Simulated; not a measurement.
# Surface bands of Nb(100), 13 layers

Aim: the slab bands of Nb(100), 13 layers, with their weight on the outer layers.

Main program and level: unnamed code; plane-wave DFT, PBEsol, built-in PAW, in the first sound run; inputs show where later runs differ.

**What experiment says.**

For Nb (clean (100) face, a compiled value), “Anisotropic work function of elemental crystals” (2019, arxiv:1902.07811) quotes earlier work: work function (clean (100) face, a compiled value) 3.97 eV.

## Step 1: Set-up

The cell holds 13 atoms: 13 Nb. Its edges and angles: a = 3.300 Å, b = 3.300 Å, c = 37.800 Å, α = 90.0°, β = 90.0°, γ = 90.0°. Vacuum lies along c.

## Step 2: Relaxation

The structure is relaxed first, because levels and dipoles at a surface follow the positions of the outer atoms.

File input.yaml:

```yaml
crystal:
  lattice:
    - [3.3, 0.0, 0.0]
    - [0.0, 3.3, 0.0]
    - [0.0, 0.0, 37.8]
  atoms:
    - { symbol: Nb, position: [0.0, 0.0, 0.2380952381] }
    - { symbol: Nb, position: [0.5, 0.5, 0.2817460317] }
    - { symbol: Nb, position: [0.0, 0.0, 0.3253968254] }
    - { symbol: Nb, position: [0.5, 0.5, 0.369047619] }
    - { symbol: Nb, position: [0.0, 0.0, 0.4126984127] }
    - { symbol: Nb, position: [0.5, 0.5, 0.4563492063] }
    - { symbol: Nb, position: [0.0, 0.0, 0.5] }
    - { symbol: Nb, position: [0.5, 0.5, 0.5436507937] }
    - { symbol: Nb, position: [0.0, 0.0, 0.5873015873] }
    - { symbol: Nb, position: [0.5, 0.5, 0.630952381] }
    - { symbol: Nb, position: [0.0, 0.0, 0.6746031746] }
    - { symbol: Nb, position: [0.5, 0.5, 0.7182539683] }
    - { symbol: Nb, position: [0.0, 0.0, 0.7619047619] }
kpoints:
  mp_grid: { grid: [12, 12, 1] }
hamiltonian:
  xc: pbesol
scf:
  occupations: { method: fermi_dirac, width: 0.1 }
  convergence: { dr2_threshold: 1.0e-08 }
efield:
  axis: 3
  dipole_correction: true
  ramp_position: 0.97
  ramp_width: 0.06
relax:
  f_tol: 0.01
  max_steps: 60
  constraints: [{ sites: [3, 4, 5, 6, 7, 8, 9] }]
output:
  write_potential: true
  write_density: true
  volumetric_format: npy
```

Run with:

```
> dft run input.yaml --threads 4 --pin off --max-ram 12288MiB --backend cpu --events-out ev --progress --plain --runs-dir out
```

Numbers of over 12 decimals in the logs are rounded to 6 here.

The program printed:

```text
Engine: dft, aarch64-unknown-linux-gnu
Pseudopotentials: kind: paw
Pseudopotential: Nb, paw, valence charge 13, recommended cutoff 420 eV (normal), Nb.paw
Functional definition: PBEsol
  exchange = pbesol_x
  correlation = pbesol_c
Crystal: 13 atoms, lattice volume = 411.642 Å³
Basis set: ecut = 420 eV, 8111 PW (Γ), exchange–correlation on 48×48×512 points (8 copies of the dense FFT grid, shifted against one another)
Bands: 102, of which v1, the nominal top of the filled ones, is band 85 counted from 1 (84 counted from 0)
Symmetry: 8 space group operations
k-points: 28 of 144
Non-local potential: Nb, projectors of the file, l = 0: 3, l = 1: 2, l = 2: 2, l = 3: 1
PAW form: soft (Blöchl's): semilocal exchange-correlation on the pseudo side does not see the compensation charge
PAW frozen core: Nb, regenerated for the run's functional, and the local potential with it (the file was generated under x = pbe(κ = 0.804, μ = 0.219515), c = pbe(β = 0.066725))
PAW one-centre angular grid: Nb, 590 points (default); XC on 64 Gauss nodes
Initial density: superposition of atomic densities (neutral atoms: chi_scale 0, normalization atom), corrected by the library's trained network
Initial wavefunctions: pseudopotential atomic-orbital guess
Functional: x = pbesol(κ = 0.804, μ = 0.123457), c = pbesol(β = 0.046)
SCF iter   1: F=—  HF=-58438.148270 eV  |F-HF|=—  |Δ(HF+E_count)|=         —  Δρ=2.00e-2  dr2=1.14e2  ethr=1.77e-3  p=0.000 e·Å  D=1.46e-13 V/Å  ΔV_dip=-0.00 eV  dr2_dipole=1.21e-6  V_vac-E_F(+/−)=4.56/4.56 eV  ⟨swp⟩=8.7  Hψ=13284  notcnv=0
efield: sawtooth ramp at fractional position 0.9700 (set: `efield.ramp_position`, or a place that a band, a saddle search or an elastic batch's reference lends), width 0.0600; the density the first Hamiltonian is built on has a dipole p = 0.000 e·Å; the dipole correction subtracts the counter field D = 1.46e-13 V/Å, which shifts the + side's vacuum level by -0.00 eV against the − side's; the planar-averaged density in the ramp window peaks in size at 2.8e-5 e/Å³
preconditioner: auto → LDOS  [metal: Δε(μ)=0.003 eV  Ē_g=3.413 eV  σ=0.100 eV  W_gap=0.01  n_scr=96 (ndim 8)  ℏωp=14.8 eV  f_vac=0.386  D(μ)=13.96/eV (n_scr^D=104)  β→1.0]
SCF iter   2: F=—  HF=-58437.393318 eV  |F-HF|=—  |Δ(HF+E_count)|=   7.55e-1  Δρ=1.18e-2  dr2=1.88e1  ethr=1.77e-3  p=-0.000 e·Å  D=-4.12e-5 V/Å  ΔV_dip=0.00 eV  dr2_dipole=3.88e-5  V_vac-E_F(+/−)=3.37/3.37 eV  ⟨swp⟩=3.8  Hψ=4546  notcnv=0  defer=10
SCF iter   3: F=—  HF=-58437.214994 eV  |F-HF|=—  |Δ(HF+E_count)|=   1.78e-1  Δρ=2.77e-3  dr2=1.58e0  ethr=1.77e-3  p=-0.000 e·Å  D=-6.56e-6 V/Å  ΔV_dip=0.00 eV  dr2_dipole=5.62e-7  V_vac-E_F(+/−)=3.86/3.86 eV  ⟨swp⟩=2.4  Hψ=3552  notcnv=0  defer=12
SCF iter   4: F=—  HF=-58437.209463 eV  |F-HF|=—  |Δ(HF+E_count)|=   5.53e-3  Δρ=5.12e-4  dr2=7.64e-3  ethr=9.34e-4  p=-0.000 e·Å  D=-3.79e-6 V/Å  ΔV_dip=0.00 eV  dr2_dipole=4.42e-8  V_vac-E_F(+/−)=3.78/3.77 eV  ⟨swp⟩=1.3  Hψ=3087  notcnv=0  defer=8
SCF iter   5: F=—  HF=-58437.209374 eV  |F-HF|=—  |Δ(HF+E_count)|=   8.90e-5  Δρ=1.57e-4  dr2=1.07e-3  ethr=4.52e-6  p=-0.000 e·Å  D=-1.95e-6 V/Å  ΔV_dip=0.00 eV  dr2_dipole=2.93e-9  V_vac-E_F(+/−)=3.79/3.79 eV  ⟨swp⟩=2.1  Hψ=3531  notcnv=0  defer=8
SCF iter   6: F=—  HF=-58437.209407 eV  |F-HF|=—  |Δ(HF+E_count)|=   3.27e-5  Δρ=6.11e-5  dr2=1.39e-4  ethr=6.31e-7  p=-0.000 e·Å  D=-8.85e-7 V/Å  ΔV_dip=0.00 eV  dr2_dipole=1.24e-9  V_vac-E_F(+/−)=3.80/3.80 eV  ⟨swp⟩=1.9  Hψ=3409  notcnv=0  defer=8
SCF iter   7: F=—  HF=-58437.209401 eV  |F-HF|=—  |Δ(HF+E_count)|=   5.73e-6  Δρ=2.02e-5  dr2=2.18e-5  ethr=8.20e-8  p=-0.000 e·Å  D=-2.59e-7 V/Å  ΔV_dip=0.00 eV  dr2_dipole=2.01e-12  V_vac-E_F(+/−)=3.81/3.81 eV  ⟨swp⟩=2.0  Hψ=3356  notcnv=0  defer=8
SCF iter   8: F=—  HF=-58437.209370 eV  |F-HF|=—  |Δ(HF+E_count)|=   3.13e-5  Δρ=6.25e-6  dr2=7.54e-7  ethr=1.29e-8  p=-0.000 e·Å  D=-5.56e-8 V/Å  ΔV_dip=0.00 eV  dr2_dipole=1.81e-12  V_vac-E_F(+/−)=3.82/3.82 eV  ⟨swp⟩=1.8  Hψ=3297  notcnv=0  defer=8
SCF iter   9: F=—  HF=-58437.210025 eV  |F-HF|=—  |Δ(HF+E_count)|=   6.55e-4  Δρ=3.33e-6  dr2=9.24e-7  ethr=4.46e-10  p=-0.000 e·Å  D=-7.77e-9 V/Å  ΔV_dip=0.00 eV  dr2_dipole=5.12e-13  V_vac-E_F(+/−)=3.82/3.82 eV  ⟨swp⟩=2.8  Hψ=4126  notcnv=0  defer=7
SCF iter  10: F=—  HF=-58437.210025 eV  |F-HF|=—  |Δ(HF+E_count)|=   1.59e-8  Δρ=7.35e-7  dr2=2.30e-8  ethr=4.46e-10  p=0.000 e·Å  D=6.47e-9 V/Å  ΔV_dip=-0.00 eV  dr2_dipole=3.55e-13  V_vac-E_F(+/−)=3.82/3.82 eV  ⟨swp⟩=1.3  Hψ=2872  notcnv=0  defer=7
SCF iter  11: F=-58437.210025 eV  HF=-58437.210025 eV  |F-HF|=2.47e-10  |Δ(HF+E_count)|=   5.70e-9  Δρ=2.50e-7  dr2=4.02e-10  ethr=5.92e-12  p=0.000 e·Å  D=4.16e-9 V/Å  ΔV_dip=-0.00 eV  dr2_dipole=1.05e-13  V_vac-E_F(+/−)=3.82/3.82 eV  ⟨swp⟩=9.4  Hψ=19141  notcnv=0
SCF 1 converged in 11 iterations: F = -58437.210025 eV  dr2 = 4.02e-10
  greatest PAW one-centre occupation: 0.998 electrons in one spin orbital (limit 2), on the Nb atom at site 1 (counted from 0), in its partial waves of l = 0
relax step   1: F+E_penalty+E_count = -58437.21002473 eV  Δ(F+E_penalty+E_count) = +0.000e0 eV  max|allowed force component| = 1.393e0 eV/Å  Δτ_max = 0.0000 Å  (11 SCF iters, accepted)
Initial density: handed on by an earlier stage of this run
Initial wavefunctions: those handed on with the density
SCF iter   1: F=—  HF=-58437.858310 eV  |F-HF|=—  |Δ(HF+E_count)|=         —  Δρ=1.53e-2  dr2=7.41e0  ethr=3.10e-3  p=0.000 e·Å  D=4.16e-9 V/Å  ΔV_dip=-0.00 eV  dr2_dipole=1.13e-8  V_vac-E_F(+/−)=3.83/3.83 eV  ⟨swp⟩=5.0  Hψ=6389  notcnv=0  defer=9
efield: sawtooth ramp at fractional position 0.9700 (set: `efield.ramp_position`, or a place that a band, a saddle search or an elastic batch's reference lends), width 0.0600; the density the first Hamiltonian is built on has a dipole p = 0.000 e·Å; the dipole correction subtracts the counter field D = 4.16e-9 V/Å, which shifts the + side's vacuum level by -0.00 eV against the − side's; the planar-averaged density in the ramp window peaks in size at 1.2e-6 e/Å³
preconditioner: auto → LDOS  [metal: Δε(μ)=0.012 eV  Ē_g=3.383 eV  σ=0.100 eV  W_gap=0.03  n_scr=96 (ndim 8)  ℏωp=14.8 eV  f_vac=0.395  D(μ)=17.72/eV (n_scr^D=168)  β→1.0]
SCF iter   2: F=—  HF=-58437.568084 eV  |F-HF|=—  |Δ(HF+E_count)|=   2.90e-1  Δρ=5.78e-3  dr2=4.33e-1  ethr=3.10e-3  p=0.000 e·Å  D=1.08e-6 V/Å  ΔV_dip=-0.00 eV  dr2_dipole=9.10e-10  V_vac-E_F(+/−)=3.67/3.67 eV  ⟨swp⟩=2.3  Hψ=4144  notcnv=0  defer=8
[...]
SCF iter   9: F=—  HF=-58437.549607 eV  |F-HF|=—  |Δ(HF+E_count)|=   1.04e-7  Δρ=2.87e-6  dr2=2.09e-7  ethr=6.65e-10  p=0.000 e·Å  D=5.02e-9 V/Å  ΔV_dip=-0.00 eV  dr2_dipole=1.26e-12  V_vac-E_F(+/−)=3.69/3.69 eV  ⟨swp⟩=1.8  Hψ=3496  notcnv=0  defer=13
SCF iter  10: F=-58437.549607 eV  HF=-58437.549607 eV  |F-HF|=3.35e-10  |Δ(HF+E_count)|=   1.67e-8  Δρ=5.28e-7  dr2=4.01e-9  ethr=5.92e-12  p=-0.000 e·Å  D=-1.13e-9 V/Å  ΔV_dip=0.00 eV  dr2_dipole=7.65e-15  V_vac-E_F(+/−)=3.69/3.69 eV  ⟨swp⟩=8.6  Hψ=21404  notcnv=0
SCF 3 converged in 10 iterations: F = -58437.549607 eV  dr2 = 4.01e-9
relax step   3: F+E_penalty+E_count = -58437.54960720 eV  Δ(F+E_penalty+E_count) = -1.302e-2 eV  max|allowed force component| = 3.713e-1 eV/Å  Δτ_max = 0.1795 Å  (10 SCF iters, accepted)
[...]
relax step   4: F+E_penalty+E_count = -58437.58647632 eV  Δ(F+E_penalty+E_count) = -3.687e-2 eV  max|allowed force component| = 2.995e-2 eV/Å  Δτ_max = 0.0865 Å  (10 SCF iters, accepted)
SCF iter   1: F=—  HF=-58437.586099 eV  |F-HF|=—  |Δ(HF+E_count)|=         —  Δρ=2.38e-4  dr2=1.15e-3  ethr=2.31e-5  p=0.000 e·Å  D=2.93e-10 V/Å  ΔV_dip=-0.00 eV  dr2_dipole=8.41e-13  V_vac-E_F(+/−)=3.68/3.68 eV  ⟨swp⟩=1.2  Hψ=3551  notcnv=0  defer=8
efield: sawtooth ramp at fractional position 0.9700 (set: `efield.ramp_position`, or a place that a band, a saddle search or an elastic batch's reference lends), width 0.0600; the density the first Hamiltonian is built on has a dipole p = 0.000 e·Å; the dipole correction subtracts the counter field D = 2.93e-10 V/Å, which shifts the + side's vacuum level by -0.00 eV against the − side's; the planar-averaged density in the ramp window peaks in size at 5.3e-7 e/Å³
preconditioner: auto → LDOS  [metal: Δε(μ)=0.005 eV  Ē_g=3.388 eV  σ=0.100 eV  W_gap=0.01  n_scr=96 (ndim 8)  ℏωp=14.8 eV  f_vac=0.399  D(μ)=16.34/eV (n_scr^D=124)  β→1.0]
SCF iter   2: F=—  HF=-58437.586044 eV  |F-HF|=—  |Δ(HF+E_count)|=   5.45e-5  Δρ=1.06e-4  dr2=2.15e-4  ethr=6.83e-7  p=0.000 e·Å  D=1.97e-8 V/Å  ΔV_dip=-0.00 eV  dr2_dipole=1.65e-13  V_vac-E_F(+/−)=3.68/3.68 eV  ⟨swp⟩=2.0  Hψ=3791  notcnv=0  defer=8
SCF iter   3: F=—  HF=-58437.586042 eV  |F-HF|=—  |Δ(HF+E_count)|=   1.64e-6  Δρ=3.84e-5  dr2=2.91e-5  ethr=1.27e-7  p=0.000 e·Å  D=1.46e-8 V/Å  ΔV_dip=-0.00 eV  dr2_dipole=8.48e-13  V_vac-E_F(+/−)=3.68/3.68 eV  ⟨swp⟩=2.0  Hψ=3746  notcnv=0  defer=8
SCF iter   4: F=—  HF=-58437.585970 eV  |F-HF|=—  |Δ(HF+E_count)|=   7.29e-5  Δρ=7.55e-6  dr2=4.48e-7  ethr=1.72e-8  p=0.000 e·Å  D=1.14e-8 V/Å  ΔV_dip=-0.00 eV  dr2_dipole=2.72e-13  V_vac-E_F(+/−)=3.68/3.68 eV  ⟨swp⟩=2.3  Hψ=3797  notcnv=0  defer=8
SCF iter   5: F=—  HF=-58437.586620 eV  |F-HF|=—  |Δ(HF+E_count)|=   6.50e-4  Δρ=2.69e-6  dr2=1.28e-7  ethr=2.65e-10  p=0.000 e·Å  D=9.24e-9 V/Å  ΔV_dip=-0.00 eV  dr2_dipole=1.81e-12  V_vac-E_F(+/−)=3.68/3.68 eV  ⟨swp⟩=2.8  Hψ=5043  notcnv=0  defer=8
SCF iter   6: F=-58437.586620 eV  HF=-58437.586620 eV  |F-HF|=1.44e-9  |Δ(HF+E_count)|=   3.02e-8  Δρ=5.78e-7  dr2=2.56e-9  ethr=5.92e-12  p=0.000 e·Å  D=1.01e-8 V/Å  ΔV_dip=-0.00 eV  dr2_dipole=6.22e-13  V_vac-E_F(+/−)=3.68/3.68 eV  ⟨swp⟩=8.5  Hψ=20377  notcnv=0
SCF 5 converged in 6 iterations: F = -58437.586620 eV  dr2 = 2.56e-9
  greatest PAW one-centre occupation: 0.998 electrons in one spin orbital (limit 2), on the Nb atom at site 11 (counted from 0), in its partial waves of l = 0
relax step   5: F+E_penalty+E_count = -58437.58661991 eV  Δ(F+E_penalty+E_count) = -1.436e-4 eV  max|allowed force component| = 3.761e-3 eV/Å  Δτ_max = 0.0031 Å  (6 SCF iters, accepted)
NSCF: frozen V_eff on 28 k-points
the band table was solved once a step of the walk had ended and its energy, with any forces and stress, was formed, with the checks that follow a solve (12850 applications of the Hamiltonian). They found nothing against the state; the energy, forces and stress were not computed again (output.eigenvalues in the input reference)
WARN: The output density's exchange-correlation potential varies sharply where the density is thin. Do not read a vacuum level from v_tot or v_xc, or from such a field of the output density. On a cell that repeats whose density bears no net charge and no dipole along the vacuum's axis use v_es (v_loc + v_h of the components); under efield.dipole_correction with no amplitude use v_es + v_field, which holds any externa [...]
SCF converged after 6 iterations
Free energy (F): -58437.586620 eV
Harris-Foulkes:  -58437.586620 eV  (|F-HF|=1.44e-9)
Internal energy: -58437.045053 eV  (E = F + TS)
E sigma→0 (E₀):  -58437.315836 eV
Entropy (-TS):   -0.541567 eV (-41.659 meV/atom)
Fermi energy:    8.570170 eV
Dipole field:    D = -0.000001 V/Å  (p = -0.000002 e·Å, saw-weighted, corrected)
Work function:   Φ+ = 3.6844 eV   Φ− = 3.6844 eV
Levels:          The Fermi level and band energies are counted from a zero that moves with the ramp; work functions are not
--- Per-component energies (eV) ---
  E_band       = -2442.538905
  E_kinetic    = 5135.329135
  E_local      = -297559.187109  (includes V_loc(G=0)·N_el)
  E_nonlocal   = 1585.653701
  E_hartree    = 146286.261273
  E_xc         = -2265.513790
  E_vxc        = -2758.929310  (∫ρ·V_xc dr)
  E_paw        = -39232.556106  (= ΣΔE_a)
  E_vpaw       = -1417.926984  (= ΣTr[D̂ρ^β])
  E_aug_tail   = 0.000078  (compensation charges beyond the density's cutoff)
  E_efield     = 0.000000  (sawtooth field / dipole correction)
  E_vefield    = -0.000000  (∫n·V_field dr)
  E_ewald      = 127610.514548
  E_core_change = 2.453216  (= ΣΔE_core)
  E_smearing   = -0.541567  (= −TS)
  E_closure    = -0.000000  (closes the sum)
  Σ components = -58437.586620   (vs F -58437.586620, Δ=0.00e0)
--- Forces (eV/Å), atoms counted from 1 ---
  atom   1  Nb     0.00000000     0.00000000     0.00161867
  atom   2  Nb     0.00000000     0.00000000     0.00107483
  atom   3  Nb    -0.00000000     0.00000000    -0.00376066
  atom   4  Nb     0.00000000     0.00000000     0.46125008
  atom   5  Nb     0.00000000     0.00000000    -0.22946507
  atom   6  Nb     0.00000000     0.00000000     0.05397498
  atom   7  Nb     0.00000000     0.00000000     0.00000016
  atom   8  Nb     0.00000000     0.00000000    -0.05397551
  atom   9  Nb    -0.00000000     0.00000000     0.22946498
  atom  10  Nb    -0.00000000     0.00000000    -0.46124940
  atom  11  Nb    -0.00000000     0.00000000     0.00375860
  atom  12  Nb    -0.00000000     0.00000000    -0.00107425
  atom  13  Nb     0.00000000     0.00000000    -0.00161654
  max |Σ_I F_I| component: 8.72e-7 eV/Å
--- Band table (eV; the first three rows and the last of 28) ---
  k-point 0: bands = [... 81 lower, 8.8973, 8.8973, 8.9137, 8.9137, 9.0038, 9.0038, 9.0645, 9.1352, ... 13 higher]
  k-point 1: bands = [... 81 lower, 8.7426, 8.7902, 8.8477, 8.8881, 8.9501, 9.0343, 9.2183, 9.2297, ... 13 higher]
  k-point 2: bands = [... 81 lower, 8.4856, 8.6361, 8.6835, 8.7400, 8.8507, 8.8997, 9.1375, 9.2635, ... 13 higher]
  k-point 27: bands = [... 81 lower, 8.3265, 8.3265, 8.9526, 8.9526, 9.6662, 9.6662, 10.3902, 10.3902, ... 13 higher]
--- Relaxed structure (5 steps of the walk, 5 accepted, 0 SCFs on fresh bases) ---
  F+E_penalty+E_count = -58437.58661991 eV   max|allowed force component| = 3.761e-3 eV/Å
  atoms:
    - { symbol: Nb, position: [0, 0.0, 0.244928] }
    - { symbol: Nb, position: [0.5, 0.5, 0.282356] }
    - { symbol: Nb, position: [0, 0.0, 0.325466] }
    - { symbol: Nb, position: [0.5, 0.5, 0.369047619] }
    - { symbol: Nb, position: [0.0, 0.0, 0.4126984127] }
    - { symbol: Nb, position: [0.5, 0.5, 0.4563492063] }
    - { symbol: Nb, position: [0.0, 0.0, 0.5] }
    - { symbol: Nb, position: [0.5, 0.5, 0.5436507937] }
    - { symbol: Nb, position: [0.0, 0.0, 0.5873015873] }
    - { symbol: Nb, position: [0.5, 0.5, 0.630952381] }
    - { symbol: Nb, position: [0, 0.0, 0.674534] }
    - { symbol: Nb, position: [0.5, 0.5, 0.717644] }
    - { symbol: Nb, position: [0, 0.0, 0.755072] }
```

The job ended after 3.6 min (4 threads of Arm Neoverse V1, shared host; peak memory 1.5 GiB).

The steps of the relaxation:

| step | energy less that of the first step (eV) | largest force component (eV/Å) |
| --- | --- | --- |
| 1 | 0.0000 | 1.3934 |
| 2 | -0.3266 | 0.4364 |
| 3 | -0.3396 | 0.3713 |
| 4 | -0.3765 | 0.0299 |
| 5 | -0.3766 | 0.0038 |

The run keeps the 8 symmetry operations that it works with, so distortions that break them were not tested.

The atoms that moved most (Å):

| atom | dx | dy | dz | length |
| --- | --- | --- | --- | --- |
| Nb13 | 0.000 | 0.000 | -0.258 | 0.258 |
| Nb1 | 0.000 | 0.000 | 0.258 | 0.258 |
| Nb12 | 0.000 | 0.000 | -0.023 | 0.023 |
| Nb2 | 0.000 | 0.000 | 0.023 | 0.023 |

This step gave:

* energy at zero smearing: -58437.3158 eV
* work function, upper face: 3.684 eV

The relaxation took 5 steps and lowered the energy by 0.38 eV; the largest force on the free atoms ends at 0.0038 eV/Å.

The work function of the upper face is 3.68 eV.

[end of part 1 of 3]

[Logs are printed without paths, hosts, clocks, repeated set-up lines and the standing remarks that a program may print on its own settings, such as how far it seeks lower states.]

[Hosts, paths, dates, database ids (printed as entryN), source tags and the programs' standing remarks are cut or masked in the printed files.]

[Maps of the electrostatic potential energy from the program leave out the sawtooth potential of an applied field or a dipole correction, so their vacuum need not be flat; planar profiles and work functions include it.]
